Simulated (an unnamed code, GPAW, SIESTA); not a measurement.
# MgSe: programs and potentials compared

```
Se Mg
1.0
     0.00000    2.96893    2.96893
     2.96893    0.00000    2.96893
     2.96893    2.96893    0.00000
Se Mg
1 1
Direct
  0.75000 0.75000 0.75000
  0.00000 0.00000 0.00000
```

The cell comes from a database or a generator and needn't be the stable form of this composition.

Alike in all runs: task equation of state; functional LDA; k mesh 8 × 8 × 8; occupations fermi-dirac, width 0.05 eV; no spin polarisation; no spin-orbit coupling. LDA stands for any of its common fits.

```tsv
program and potentials	plane-wave cutoff (eV)	notes	equilibrium volume (Å³/atom)	bulk modulus (GPa)
GPAW, the program's PAW data sets (release 1.2.1) made for this functional	800	-	25.32	50.9
unnamed code, all-electron LAPW, scalar-relativistic	-	-	25.32	50.7
SIESTA, files PseudoDojo sr-lda-0.4.1-standard, DZP (energy shift 0.003 Ry; two zetas on semicore shells)	-	atomic basis	25.91	50.3
```

The equilibrium volume spans 25.32 (unnamed code, all-electron LAPW, scalar-relativistic) to 25.91 Å³/atom (SIESTA, files PseudoDojo sr-lda-0.4.1-standard, DZP (energy shift 0.003 Ry; two zetas on semicore shells)), with all-electron results at 25.32. The bulk modulus spans 50.3 (SIESTA, files PseudoDojo sr-lda-0.4.1-standard, DZP (energy shift 0.003 Ry; two zetas on semicore shells)) to 50.9 GPa (GPAW, the program's PAW data sets (release 1.2.1) made for this functional), with all-electron results at 50.7. Rows in atomic bases carry the error of their basis and grid, which can be large.

Differences between rows come from potentials, basis sets and numerical settings, since the functional is the same but for its coding. Runs on potential files found faulty are left out.

Wall times with 2 atoms in the input: LDA equation of state in the unnamed code, 70 s on one thread of Intel Xeon at 2.7 GHz. The hosts were shared, so the times are rough. The unnamed code was a development build.
